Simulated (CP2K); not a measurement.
**IrPt under changes of volume**

One of the cells (15.111 Å³/atom); the others are scaled copies at fixed shape and fractional positions:

```
CELL_PARAMETERS angstrom
4.77833 0.00000 0.00000
3.96681 2.66399 0.00000
3.96681 1.20839 2.37416
ATOMIC_POSITIONS crystal
Pt 0.50000 0.50000 0.50000
Ir 0.00000 0.00000 0.00000
```

The cell comes from a database or a generator and needn't be the stable form of this composition.

```yaml
Program: CP2K 2026.2
Functional: PBEsol
Potentials_or_basis: POTENTIAL_UZH Pt GTH-PBE-q18, Ir GTH-PBE-q17; TZVP-MOLOPT-PBE-GTH basis
Density_cutoff: 6123 eV
k_mesh: 11 × 11 × 11
Occupations: fermi-dirac, width 0.05 eV
Spin: no spin polarisation
```

```tsv
volume (Å³/atom)	energy over the lowest point (meV/atom)	pressure (GPa)
14.204	8.03	8.3
14.506	0.00	0.6
14.809	5.51	-6.1
15.111	22.92	-12.0
15.413	50.78	-17.2
15.715	?	?
16.017	132.86	-25.7
```

Problem. What does the run at 15.715 Å³/atom give?

Solution. Energy over the lowest point 87.81 meV/atom; pressure -21.8 GPa.

Worked out: A Birch-Murnaghan fit of order 3 (a polynomial in V^(-2/3)) to the other rows has its minimum at 14.53 Å³/atom with B0 = V·E''(V) = 341 GPa and B' = 5.2 at fixed shape and positions, which overstates the stiffness. It gives 87.80 meV/atom at 15.715 Å³/atom, against the run's 87.81, and -dE/dV = -21.9 GPa, against -21.8.

Energies are extrapolated to zero smearing.

Caveats: the potentials were made for another functional, which shifts forces and pressure; the basis of atomic orbitals isn't converged, which shifts pressures, moduli and gaps.

Cost: 7 timed runs behind this (PBEsol single point; inputs of 2 atoms) took 3.8 to 4.5 min of wall time each (median 4 min), on one thread of Intel Xeon 6975P-C (Granite Rapids). Launch command: `OMP_NUM_THREADS=1 cp2k.psmp -i irpt_eos.inp -o irpt_eos.out`. The hosts were shared with other jobs.
